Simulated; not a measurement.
# Pressure coefficients of RbScS2

Space group R-3m:H (No. 166). a = 3.830 Å, b = 3.830 Å, c = 22.656 Å, α = 90.00°, β = 90.00°, γ = 120.00°
```json
{"atom": "Rb", "site": "3a", "symmetry": "-3m", "x": "0.0000", "y": "0.0000", "z": "0.0000"}
{"atom": "Sc", "site": "3b", "symmetry": "-3m", "x": "0.3333", "y": "0.6667", "z": "0.1667"}
{"atom": "S", "site": "6c", "symmetry": "3m", "x": "0.0000", "y": "0.0000", "z": "0.2281"}
```

The runs use the primitive cell with vectors (1.915, 1.106, 7.552), (-1.915, 1.106, 7.552), (0.000, -2.211, 7.552) Å, to which the k mesh refers.

It takes space group R-3m (No. 166, trigonal). The conventional cell has a = 3.830 Å, b = 3.830 Å, c = 22.656 Å, α = 90.00°, β = 90.00°, γ = 120.00°. Rb (site symmetry -3m) is surrounded by 6 S at 3.25 Å. Sc (site symmetry -3m) is surrounded by 6 S at 2.61 Å. S (site symmetry 3m) is surrounded by 3 Sc at 2.61 Å.

Structure: COD 2020008, as refined from experiment and not relaxed.

These are results of an electronic-structure code, DFT, PBEsol, all-electron LAPW, scalar-relativistic, not measurements.

The runs use a Γ-centred 9×9×9 k mesh, Fermi–Dirac smearing of 0.01 eV, basis error target 0.5 meV/atom, no spin polarisation.

The cell is scaled evenly with fractional coordinates held. Semilocal gaps are too small, but their slopes usually carry over better; a slope of a few tenths of an eV per unit of ln V is near zero and can change sign within a few per cent of volume.

```
V/V(cell)  P (GPa)  gap on the k mesh (eV)
   0.9600     1.32                   1.615
   0.9800     0.01                   1.644
   0.9900    -0.60                   1.657
   1.0000    -1.17                   1.669
   1.0100    -1.71                   1.681
   1.0200    -2.23                   1.691
   1.0400    -3.18                   1.709
   1.0600    -4.04                   1.724
```

Task: From the rows at 0.9900 and 1.0100, what is the bulk modulus at the cell's volume?

Result: B = −ΔP/Δln V = −[(-1.71) − (-0.60)]/0.02000 = 55.5 GPa.

Task: What are the gap's volume deformation potential and pressure coefficient?

Result: dEg/dln V = (1.681 − 1.657)/0.02000 = 1.20 eV, and dEg/dP = −(dEg/dln V)/B = -22 meV/GPa: pressure narrows the gap.

Task: Predict the row at V/V(cell) = 0.9400. How far is a linear estimate of P off?

Result: P = 2.78 GPa, gap 1.581 eV. The linear estimate P(cell) − B ln(V/V(cell)) = 2.26 GPa misses by 0.52 GPa, since the modulus grows under compression.

Time and hardware: 9 timed runs behind this (inputs of 4 atoms) took 80 s to 1.7 min of wall time each (median 86 s), on one thread of AMD EPYC 7R43 (Zen 3) or Arm Neoverse V2. Launch command: `dft run input.yaml --threads 1 --pin off --max-ram 4096MiB --backend cpu --events-out ev --progress --plain --runs-dir out`. The hosts were shared with other jobs. The program was a development build.
